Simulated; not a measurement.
This script for a comparison of enthalpies under pressure of two structures of Os with the program, Python API holds a mistake.

The script, `transition.py`:
```python
# -*- coding: utf-8 -*-
'''Enthalpies of two structures of Os under pressure.'''

import warnings

import dft
import numpy as np

PHASES = {
    'Fm-3m': (
        [(0.0, 1.945, 1.945), (1.945, 0.0, 1.945), (1.945, 1.945, 0.0)],
        [
            ('Os', (0.0, 0.0, 0.0)),
        ],
    ),
    'P6_3/mmc': (
        [(2.7341, 0.0, 0.0), (-1.36705, 2.3678, 0.0), (0.0, 0.0, 4.3197)],
        [
            ('Os', (1 / 3, 2 / 3, 0.25)),
            ('Os', (2 / 3, 1 / 3, 0.75)),
        ],
    ),
}


def build(vectors, sites):
    crystal = dft.Crystal(lattice=dft.Lattice.of(vectors))
    for symbol, position in sites:
        crystal = crystal.atom(symbol, position)
    return crystal


def solve(name, crystal, pressure=0.0):
    calc = (
        crystal.calculation()
        .functional('lda')
        .basis(470)
        .kpoints(spacing=0.33)
        .occupations('cold', width=0.05)
        .pseudopotentials('uspp')
    )
    calc = calc.relax(force_tolerance=0.01, max_steps=30, cell=True, pressure=pressure)
    return calc.run()


def volume_per_atom(outcome):
    return abs(np.linalg.det(outcome.lattice.cell_ang)) / len(outcome.lattice.sites)

warnings.simplefilter('ignore', dft.DeckWarning)

phases = {name: build(*cell) for name, cell in PHASES.items()}

# H = E + PV, with 1 eV per cubic angstrom equal to 160.2 GPa
pressures = [0, 5, 10, 20]
enthalpy, volume = {name: [] for name in phases}, {name: [] for name in phases}
for p in pressures:
    for name, crystal in phases.items():
        o = solve(name, crystal, pressure=p)
        volume[name].append(volume_per_atom(o))
        enthalpy[name].append(o.report['energy_sigma0_ev'] / len(o.lattice.sites) + p * volume[name][-1] / 160.21766)
gap = np.array(enthalpy['P6_3/mmc']) - np.array(enthalpy['Fm-3m'])
rows = [(p, va, vb, 1000 * d) for p, va, vb, d in zip(pressures, volume['Fm-3m'], volume['P6_3/mmc'], gap)]
print('   P (GPa)  V Fm-3m (A^3/atom)  V P6_3/mmc (A^3/atom)  H(P6_3/mmc) - H(Fm-3m) (meV/atom)')
for row in rows:
    print(f'{row[0]:10d}  {row[1]:18.3f}  {row[2]:21.3f}  {row[3]:+33.1f}')
crossings = [p0 - g0 * (p1 - p0) / (g1 - g0) for p0, p1, g0, g1 in zip(pressures, pressures[1:], gap, gap[1:]) if g0 * g1 < 0]
print('crossing near', [round(float(p), 1) for p in crossings], 'GPa') if crossings else print('no crossing in this range')
```

```console
$ python transition.py
Traceback (most recent call last):
  File "transition.py", line 58, in <module>
    o = solve(name, crystal, pressure=p)
  File "transition.py", line 40, in solve
    .pseudopotentials('uspp')
     ~~~~~~~~~~~~~~~~^^^^^^^^
  ...
dft.errors.InputError: .pseudopotentials('uspp'): not one of nc, nc_fr, paw, paw_fr, all_electron  [hamiltonian.pseudopotentials.kind]
$ echo $?
1
```
(Library frames cut from the traceback.)

Why does it end like this?

The fault: that kind of potential isn't served. Mended:

```diff
--- before
+++ after
@@ -39,3 +39,2 @@
         .occupations('cold', width=0.05)
-        .pseudopotentials('uspp')
     )
```

The mended script runs so:

```console
$ python transition.py
   P (GPa)  V Fm-3m (A^3/atom)  V P6_3/mmc (A^3/atom)  H(P6_3/mmc) - H(Fm-3m) (meV/atom)
         0              13.734                 13.685                             -145.3
         5              13.583                 13.538                             -146.7
        10              13.442                 13.399                             -148.1
        20              13.180                 13.143                             -150.7
no crossing in this range
```

At a fixed pressure a relaxation lowers the enthalpy F + PV, while F alone can rise. For the metals among these phases the mesh is modest: differences between phases can be off by up to 40 meV an atom. Spin-orbit coupling, which matters for elements this heavy, is left out. The cells come from databases of deposited and of computed structures, and not all need be stable phases. Only these two structures are compared, at zero temperature and with their symmetry kept; either may be hypothetical, and another phase may be lower than both. Differences under about 40 meV an atom lie within the error of mesh and functional. Finished in 25 s on 1 thread of Arm Neoverse V2 (shared host), peak memory 0.37 GiB.

(A comment or docstring line of the script was reworded after the run, the code is as it ran; lines on the test bed's own set-up are left out of the output.)
